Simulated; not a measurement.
ZnF2 (started from an entry of an open crystallographic database), relaxed with r2SCAN: it is tetragonal, P4_2/mnm (No. 136); a = 4.703 Å, c = 3.127 Å in the conventional setting, 11.53 Å³ an atom. Zn has 6 F at 2.02–2.04 Å; F has 3 Zn at 2.02–2.04 Å. The primitive cell holds 6 atoms in 69.17 Å³. (Simulation; spin polarisation is off.)

Computed values: HSE06 (4×4×6) gives a least gap of 6.16 eV, with the direct gap within 0.05 eV of it. PBEsol's static dielectric constant, on its own cell and averaged over directions, is 8.1.

What is the density?
The cell holds 2 Zn, 4 F: M = 2×65.380 + 4×18.998 = 206.75 u in V = 69.17 Å³. ρ = 1.66054 × M/V = 1.66054 × 206.75/69.17 = 4.963 g/cm³, for the static r2SCAN lattice.

At what wavelength does absorption set in by HSE06, excitons left aside?
λ = 1239.84 eV nm/E: 201 nm for the least gap. That lies in the ultraviolet, so by this gap the crystal is transparent to visible light.

As a gate dielectric 3 nm thick, what equivalent oxide thickness and capacitance would it have, with 3.9 for amorphous SiO₂?
EOT = t × 3.9/κ = 3 × 3.9/8.1 = 1.44 nm; C/A = ε₀κ/t = 8.854 × 8.1/3 = 23.9 fF/µm². This takes the ideal crystal's mean κ, without interface layers; the tensor is anisotropic (6.7, 8.8, 8.8), so an oriented film differs.

The meshes of the hybrids are coarse, so their gaps aren't converged to the digits shown.

Timing: 7 timed runs behind this took 3 s to 2.1 min of wall time each (median 21 s), on 2 threads of AMD EPYC 7R13 (Zen 3), plus one NVIDIA H100 GPU for one of the runs. For example: PBE band structure, 4.6 s on 2 threads; PBE relaxation, 21 s on 2 threads; r2SCAN relaxation, 37 s on 2 threads; HSE06 single point, 2.1 min on one NVIDIA H100 GPU, with 2 threads. This isn't a like-for-like benchmark. The hosts were shared, and the program was a development build.
